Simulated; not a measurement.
Computed with an electronic-structure code, not measured. Plane-wave DFT: an element X is put into a periodic supercell of the crystal below and the atoms relax. X is one of the candidates, and is told by the neutral defect's formation energy over the elements (uncorrected), its moments where the run had spin, and its relaxed neighbours, eight at most.

```
cell
1.0
     0.0000    3.3100    3.3100
     3.3100    0.0000    3.3100
     3.3100    3.3100    0.0000
Cd Te
1 1
Direct
  0.0000 0.0000 0.0000
  0.2500 0.2500 0.2500
```

| quantity | value |
| --- | --- |
| host atoms in supercell | 32 |
| functional | PBE |
| wave cutoff | 420 eV |
| k mesh | 2, 2, 2 |
| k shift | 0.5, 0.5, 0.5 mesh steps |
| gaussian smearing | 0.02 eV |
| start displacement | 0 angstrom |
| electrons started on | no chosen atoms |
| candidate elements | O, Na, Fe, Se, Sr, Zr |
| found formation energy | -0.242 eV |
| found largest move from host sites | 0.138 angstrom |

| supercell vector | supercell times a (host cell vectors) | supercell times b (host cell vectors) | supercell times c (host cell vectors) |
| --- | --- | --- | --- |
| A | 1 | 1 | 1 |
| B | 1 | -3 | 1 |
| C | 1 | 1 | -3 |

```json
{"change element": "X", "change kind": "on Te", "change place a (host cell vectors)": "0.25", "change place b (host cell vectors)": "0.25", "change place c (host cell vectors)": "0.25"}
```

```csv
found neighbour element,found neighbour distance (angstrom)
Cd,2.729
Cd,2.729
Cd,2.729
Cd,2.729
```

**Question.** Which element is X?

**Answer.** Se.

Caveats: the atoms kept the symmetry of the start, so a distorted state could lie lower; the supercell is small.

Timing: 4 timed runs behind this (inputs of 2 to 32 atoms) needed 1.8 s to 1.9 min of wall time each, on 8 threads of Arm Neoverse V1. Of these: PBE cell relaxation (2 atoms), 2.3 s; PBE single point (32 atoms), 23 s; PBE relaxation (32 atoms), 1.9 min. Launch command: `dft run input.yaml --threads 8 --pin off --max-ram 16384MiB --backend cpu --events-out ev --progress --plain --runs-dir out`. Each time covers all that its run computed. The machines were shared, so the times are rough. The program was a development build.
